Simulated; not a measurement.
Sc3InN:

```
In Sc N
1.0
     4.44820    0.00000    0.00000
     0.00000    4.44820    0.00000
     0.00000    0.00000    4.44820
In Sc N
1 3 1
Direct
  0.00000 0.00000 0.00000
  0.50000 0.00000 0.50000
  0.00000 0.50000 0.50000
  0.50000 0.50000 0.00000
  0.50000 0.50000 0.50000
```

```yaml
Program: an electronic-structure code
Task: relaxation of cell and atoms
Functional: RPBE
Potentials_or_basis: built-in PAW
Cutoff: "420 eV (not typed: the program's choice for these potentials)"
k_mesh: 5 × 5 × 5
Occupations: fermi-dirac, width 0.05 eV
Spin: no spin polarisation
```

At the start: volume 17.60 Å³/atom.

**Question.** Where does the relaxation end?

**Answer.** It ends after 5 steps and the volume is 18.36 Å³/atom (+4.3 %); space group Pm-3m (No. 221, to 0.05 Å).

Step by step:
```csv
step,energy change (eV),largest force (eV/Å),volume (Å³)
1,0.0000,0.0000,88.01
2,-0.0402,0.0000,93.31
3,-0.0487,0.0000,91.90
4,-0.0488,0.0000,91.80
5,-0.0522,0.0000,91.80
```

Final structure:
```
In Sc N
1.0
     4.51110    0.00000    0.00000
     0.00000    4.51110    0.00000
     0.00000    0.00000    4.51110
In Sc N
1 3 1
Cartesian
  0.0000 0.0000 0.0000
  2.2555 0.0000 2.2555
  0.0000 2.2555 2.2555
  2.2555 2.2555 0.0000
  2.2555 2.2555 2.2555
```

Caveat: the plane-wave basis is chosen anew once the cell has moved, so the energies of steps on either side of that aren't comparable; the PAW data sets come from PBE, with cores solved anew for the run's functional, which leaves a small shift of forces and pressure.

The RPBE cell relaxation behind this (5 atoms in its input) took 5.8 s of wall time on 2 threads of Arm Neoverse V1, with a peak memory of 0.39 GiB. Launch command: `dft run input.yaml --threads 2 --pin off --max-ram 5632MiB --backend cpu --events-out ev --progress --plain --runs-dir out`. The host was shared with other jobs. The program was a development build.
